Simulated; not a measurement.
Input and command of a calculation (plane waves; scalar-relativistic PAW potentials unless the input names others):

```yaml
crystal:
  lattice:
    - [2.6647980532, 0.0, 0.0]
    - [-1.3323990266, 2.30778281, 0.0]
    - [0.0, 0.0, 4.9467]
  atoms:
    - { symbol: Zn, position: [0.3333333333, 0.6666666667, 0.25] }
    - { symbol: Zn, position: [0.7154147549, 0.4308295097, 0.75] }
basis:
  ecutwfc: 420
kpoints:
  mp_grid: { grid: [15, 15, 8] }
hamiltonian:
  xc: pbe
scf:
  occupations: { method: fermi_dirac, width: 0.3 }
  n_extra_bands: 0
  max_iter: 75
output:
  forces: true
  eigenvalues: true
  stress: true
```

```bash
dft run input.yaml --threads 1 --pin off --max-ram 1331MiB --backend cpu --events-out ev --progress --plain --runs-dir out
```

Task: Will this input run?

Result: The program refuses it, because of too few bands (scf.n_extra_bands: not typed → 0). Also changed, but not at fault: scf.occupations: {"method": "gaussian", "width": 0.1} → {"method": "fermi_dirac", "width": 0.3}. With the sound run's settings it is accepted.

Abridged log:
```
Error: inconsistent input (scf.n_extra_bands, scf.occupations.method): n_bands = 12 leaves no empty band above the 12 bands per channel that the deck's 24 electrons occupy, and the occupations search for the Fermi level (a smearing at a finite width, or tetrahedra): a level found among occupied bands alone can fill a metal as an insulator; raise scf.n_extra_bands until at least 13 bands are solved (omitted, it auto-derives to 17) (see scf.n_extra_bands in the input reference)
```